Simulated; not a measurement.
# SrFeO3 (Pm-3m): relaxation of cell and atoms with PBEsol+D3(BJ)

Aim: the relaxation of cell and atoms of SrFeO3 with PBEsol+D3(BJ).

Program: an electronic-structure code. These are calculated values, not measurements. Logs are shortened: lines on timing, memory, paths and dates and some standing lists are left out, and cuts for length are marked.

### 1 Starting point

Symmetry: Pm-3m, No. 221, cubic system. Conventional cell: a = 3.829 Å, b = 3.829 Å, c = 3.829 Å, α = 90.00°, β = 90.00°, γ = 90.00°. Sr (site symmetry m-3m) has 12 O at 2.71 Å as nearest neighbours. Fe (site symmetry m-3m) is surrounded by 6 O at 1.91 Å. Around O (site symmetry 4/mmm) lie 2 Fe at 1.91 Å.

The cell is a database's computed one.

### 2 Relaxation of cell and atoms, PBEsol+D3(BJ), collinear spin, ferromagnetic start

input.yaml

```yaml
crystal:
  lattice:
    - [3.8288137933, 0.0, 0.0]
    - [0.0, 3.8288137933, 0.0]
    - [0.0, 0.0, 3.8288137933]
  atoms:
    - { symbol: Sr, position: [0.0, 0.0, 0.0] }
    - { symbol: Fe, position: [0.5, 0.5, 0.5], spin: 3.0 }
    - { symbol: O, position: [0.5, 0.5, 0.0] }
    - { symbol: O, position: [0.5, 0.0, 0.5] }
    - { symbol: O, position: [0.0, 0.5, 0.5] }
hamiltonian:
  xc: pbesol
  pseudopotentials: { kind: paw }
  dispersion: d3bj
magnetization:
  spin_polarized: true
kpoints:
  mp_grid: { grid: [7, 7, 7] }
scf:
  occupations: { method: fermi_dirac, width: 0.05 }
output:
  forces: true
  stress: true
  eigenvalues: true
relax:
  f_tol: 0.01
  max_steps: 40
  cell: { stress_tol: 0.05 }
```

Potentials or basis: built-in PAW.

Launch:

```sh
dft run input.yaml --threads 2 --pin off --max-ram 5632MiB --backend cpu --events-out ev --progress --plain --runs-dir out
```

The log of the run:

```text
Warning: RAYON_NUM_THREADS=2 ignored (pool sized by the plan → 2); use --threads N
Engine: dft, x86_64-unknown-linux-gnu
Pseudopotentials: kind: paw
Pseudopotential: Sr, paw, valence charge 10, recommended cutoff 420 eV (normal), Sr.paw
Pseudopotential: Fe, paw, valence charge 16, recommended cutoff 420 eV (normal), Fe.paw
Pseudopotential: O, paw, valence charge 6, recommended cutoff 420 eV (normal), O.paw
Functional definition: PBEsol
  exchange = pbesol_x
  correlation = pbesol_c
Crystal: 5 atoms, lattice volume = 56.130 Å³
Basis set: ecut = 420 eV, 1045 PW (Γ), exchange–correlation on 54×54×54 points (8 copies of the dense FFT grid, shifted against one another)
Bands: 29, of which v1, the nominal top of the filled ones, is band 22 counted from 1 (21 counted from 0)
Symmetry: 48 space group operations
Space group: Pm-3m (ITA 221), of the structure as read, at distance tolerance 3.8e-5 Å
Magnetic group: BNS 221.92 (UNI 1594), of the structure as read, at distance tolerance 3.8e-5 Å
k-points: 20 of 343
Non-local potential: Sr, projectors of the file, l = 0: 3, l = 1: 2, l = 2: 2
Non-local potential: Fe, projectors of the file, l = 0: 3, l = 1: 2, l = 2: 3, l = 3: 1
Non-local potential: O, projectors of the file, l = 0: 2, l = 1: 2, l = 2: 1
PAW form: soft (Blöchl's): semilocal exchange-correlation on the pseudo side does not see the compensation charge
PAW frozen core: Sr, regenerated for the run's functional, and the local potential with it (the file was generated under x = pbe(κ = 0.804, μ = 0.2195149727645171), c = pbe(β = 0.06672455060314922))
PAW frozen core: Fe, regenerated for the run's functional, and the local potential with it (the file was generated under x = pbe(κ = 0.804, μ = 0.2195149727645171), c = pbe(β = 0.06672455060314922))
PAW frozen core: O, regenerated for the run's functional, and the local potential with it (the file was generated under x = pbe(κ = 0.804, μ = 0.2195149727645171), c = pbe(β = 0.06672455060314922))
PAW one-centre angular grid: Sr, 110 points (default); XC on 64 Gauss nodes
PAW one-centre angular grid: Fe, 590 points (default); XC on 64 Gauss nodes
PAW one-centre angular grid: O, 110 points (default); XC on 64 Gauss nodes
Initial density: superposition of atomic densities (chi_scale 0.1, normalization cell, long waves kept (reshape's long-wave potential 0.00 eV rms))
Starting moments: Σ|m| = 3 μB on 1 of 5 sites
Initial wavefunctions: pseudopotential atomic-orbital guess
Functional: x = pbesol(κ = 0.804, μ = 0.12345679012345678), c = pbesol(β = 0.046)
SCF iter   1: F=—  HF=-9627.969258 eV  |F-HF|=—  |Δ(HF+E_count)|=         —  Δρ=4.39e-2 (↑4.08e-2 ↓4.39e-2)  dr2=2.23e0  dr2_m=3.13e-1  M=3.290 μB ∫|m|=3.373 μB  β_m=0.30  ethr=3.10e-3  ⟨swp⟩=7.5  Hψ=5713  notcnv=0
Mixer restart at iter 1: flushing history
preconditioner: auto → Kerker (q_TF=auto, 2.620 Å⁻¹)  [metal: Δε(μ)=0.053 eV  Ē_g=12.618 eV  σ=0.050 eV  W_gap=0.25  n_scr=18 (ndim 8)  ℏωp=28.9 eV  f_vac=0.000  D(μ)=1.90/eV (n_scr^D=18)]
spin=Collinear: Kerker preconditioning applied to the charge; magnetization (m = ρ↑ − ρ↓) channel mixes plain (no charge-response kernel on spin).
SCF iter   2: F=—  HF=-9627.612707 eV  |F-HF|=—  |Δ(HF+E_count)|=   3.57e-1  Δρ=3.08e-2 (↑2.89e-2 ↓3.08e-2)  dr2=1.21e0  dr2_m=1.85e-1  M=3.332 μB ∫|m|=3.409 μB  β_m=0.65  ethr=3.10e-3  ⟨swp⟩=2.1  Hψ=1709  notcnv=0  defer=33
SCF iter   3: F=—  HF=-9627.336304 eV  |F-HF|=—  |Δ(HF+E_count)|=   2.76e-1  Δρ=6.94e-3 (↑6.52e-3 ↓6.94e-3)  dr2=9.89e-2  dr2_m=6.78e-3  M=3.461 μB ∫|m|=3.529 μB  β_m=0.72  ethr=2.74e-3  ⟨swp⟩=3.1  Hψ=2214  notcnv=0  defer=33
SCF iter   4: F=—  HF=-9627.350861 eV  |F-HF|=—  |Δ(HF+E_count)|=         —  Δρ=6.60e-3 (↑6.60e-3 ↓4.75e-3)  dr2=1.66e-2  dr2_m=1.26e-2  M=3.410 μB ∫|m|=3.479 μB  β_m=0.72  ethr=2.25e-4  ⟨swp⟩=3.2  Hψ=2500  notcnv=0  defer=30
[... 115 lines left out ...]
Entropy (-TS):   -0.012302 eV (-2.460 meV/atom)
Fermi energy:    11.875188 eV
--- Per-component energies (eV) ---
  E_band       = -317.208631
  E_kinetic    = 1118.828029
  E_local      = -4241.442419  (includes V_loc(G=0)·N_el)
  E_nonlocal   = 565.577297
  E_hartree    = 1636.037523
  E_xc         = -509.343711
  E_vxc        = -596.224873  (∫ρ·V_xc dr)
  E_paw        = -4431.042654  (= ΣΔE_a)
  E_vpaw       = -436.030025  (= ΣTr[D̂ρ^β])
  E_aug_tail   = 0.008256  (compensation charges beyond the density's cutoff)
  E_ewald      = -3765.432939
  E_disp       = -1.042640  (pairwise vdW)
  E_core_change = 0.419413  (= ΣΔE_core)
  E_smearing   = -0.012302  (= −TS)
  E_closure    = -0.000000  (closes the sum)
  Σ components = -9627.446147   (vs F -9627.446147, Δ=0.00e0)
--- Forces (eV/Å), atoms counted from 1 ---
  atom   1  Sr    -0.00000000    -0.00000000    -0.00000000
  atom   2  Fe     0.00000000     0.00000000    -0.00000000
  atom   3  O     -0.00000000     0.00000000     0.00000000
  atom   4  O      0.00000000    -0.00000000     0.00000000
  atom   5  O      0.00000000    -0.00000000     0.00000000
  max |Σ_I F_I| component: 1.13e-29 eV/Å
--- Stress (GPa, compression-positive) ---
       -0.008114      -0.000000      -0.000000
       -0.000000      -0.008114      -0.000000
       -0.000000      -0.000000      -0.008114
  P = ⅓ Tr σ = -0.0081 GPa (-0.081 kbar)
--- Band table (eV; the first three rows and the last of 40) ---
  k-point 0 ↑: bands = ["-77.8207", "-43.9511", "-43.9511", "-43.9511", "-20.8704", "-7.2966", "-5.6491", "-5.6491", "-2.9484", "-2.9484", "-2.9484", "6.9661", "6.9661", "6.9661", "8.3304", "8.3304", "8.3304", "9.6466", "9.6466", "9.6466", "9.9922", "9.9922", "10.5321", "10.5321", "10.5321", "16.7914", "16.7914", "18.3732", "19.7200"]
  k-point 1 ↑: bands = ["-77.8207", "-43.9516", "-43.9511", "-43.9511", "-20.8618", "-7.2907", "-5.7303", "-5.6389", "-2.9299", "-2.9299", "-2.7972", "6.4719", "6.9409", "6.9409", "8.0453", "8.0453", "8.3368", "9.4137", "9.4423", "9.8325", "9.8325", "9.9979", "10.5727", "10.5727", "11.3044", "17.1717", "17.1940", "18.8665", "19.7470"]
  k-point 2 ↑: bands = ["-77.8207", "-43.9527", "-43.9510", "-43.9510", "-20.8423", "-7.3127", "-5.8264", "-5.6159", "-2.8877", "-2.8877", "-2.5049", "5.5874", "6.9000", "6.9000", "7.5622", "7.5622", "8.3511", "8.7527", "9.0401", "9.9577", "9.9577", "10.0026", "10.7970", "10.7970", "12.2113", "18.0940", "18.1525", "19.8107", "20.1318"]
  k-point 19 ↓: bands = ["-74.7211", "-40.9380", "-40.9380", "-40.9380", "-20.7475", "-5.7110", "-5.5256", "-5.5256", "-3.2653", "-3.2653", "-3.1342", "4.7238", "6.2093", "6.2093", "7.1178", "7.2549", "7.2549", "11.1725", "11.1725", "11.2796", "13.2115", "13.2293", "13.2293", "16.4105", "16.4105", "18.9732", "19.0336", "19.0336", "21.6695"]
--- Relaxed structure (5 steps of the walk, 5 accepted, 2 SCFs on fresh bases) ---
  F+E_penalty+E_count = -9627.44614701 eV   max|allowed force component| = 1.036e-29 eV/Å   (the final SCF, on the basis selected at the relaxed cell)
  cell:  # Å, volume = 52.9528 Å³
    - [3.7551696578722877, -1.0432120532097526e-33, -2.6481536735324493e-34]
    - [-7.864213939581212e-34, 3.7551696578722877, 0.0]
    - [3.129636159629258e-34, 0.0, 3.7551696578722877]
  atoms:
    - { symbol: Sr, position: [1.0395530922329216e-34, 2.9845233938260053e-34, 3.353397071736289e-36] }
    - { symbol: Fe, position: [0.5, 0.5, 0.5] }
    - { symbol: O, position: [0.5, 0.5, -8.048152972108567e-35] }
    - { symbol: O, position: [0.5, -1.3748927994021088e-34, 0.5] }
    - { symbol: O, position: [1.3748927994017466e-34, 0.5, 0.5] }
```

It took 30 s on 2 threads of Intel Xeon at 2.70GHz, shared host; peak memory 0.41 GiB.

Results:

- Free energy: -9627.4461 eV
- Relaxed volume: 10.59 Å³/atom
- Relaxed cell: a = 3.755 Å, b = 3.755 Å, c = 3.755 Å, α = 90.00°, β = 90.00°, γ = 90.00°
- Space group after relaxing (to 0.05 Å): Pm-3m (No. 221)
- Energy gained by relaxing: 19.6 meV/atom
- Ionic steps: 7
- Pressure after relaxing: 0.0 GPa
- Band gap on the k mesh: none (metal or under the smearing width)
- Net moment: 3.18 μB per cell
- Absolute moment: 3.26 μB per cell
- Site moments: Sr +0.01; Fe +2.42; O +0.15 μB

The path:
| step | energy change (eV) | largest force (eV/Å) | volume (Å³) |
| --- | --- | --- | --- |
| 1 | 0.0000 | 0.0000 | 56.13 |
| 2 | -0.0937 | 0.0000 | 54.04 |
| 3 | -0.1095 | 0.0000 | 52.89 |
| 4 | -0.1090 | 0.0000 | 53.05 |
| 5 | -0.0980 | 0.0000 | 53.05 |
| 6 | -0.0985 | 0.0000 | 52.95 |
| 7 | -0.0980 | 0.0000 | 52.95 |

Final structure:
```
Sr Fe O
1.0
     3.75517    0.00000    0.00000
     0.00000    3.75517    0.00000
     0.00000    0.00000    3.75517
Sr Fe O
1 1 3
Direct
  0.00000 0.00000 0.00000
  0.50000 0.50000 0.50000
  0.50000 0.50000 0.00000
  0.50000 0.00000 0.50000
  0.00000 0.50000 0.50000
```

Levels at points of the mesh, in eV from the Fermi level:
Spin up:
```tsv
k point	band 21	band 22	band 23	band 24	band 25	band 26	band 27	band 28
(0.00, 0.00, 0.00)	-1.88	-1.88	-1.34	-1.34	-1.34	4.92	4.92	6.50
```
Spin down:
| k point | band 18 | band 19 | band 20 | band 21 | band 22 | band 23 |
| --- | --- | --- | --- | --- | --- | --- |
| (0.00, 0.00, 0.00) | -1.08 | -1.08 | -1.08 | -0.83 | -0.83 | -0.83 |

Caveat: the plane-wave basis is chosen anew once the cell has moved, so the energies of steps on either side of that aren't comparable; the pressure holds a Pulay correction of +0.8 GPa for the finite cutoff; a cell with one magnetic atom can't hold antiferromagnetic order, which such compounds often take; semilocal functionals often make such compounds metallic where correlation or magnetic order opens a gap, which also shifts bond lengths; pairwise dispersion overbinds metals, which lowers pressure and volume; the PAW data sets come from PBE, with cores solved anew for the run's functional, which leaves a small shift of forces and pressure. With open d or f shells a metallic result of PBEsol can be an artefact of self-interaction; +U or a hybrid may open a gap.
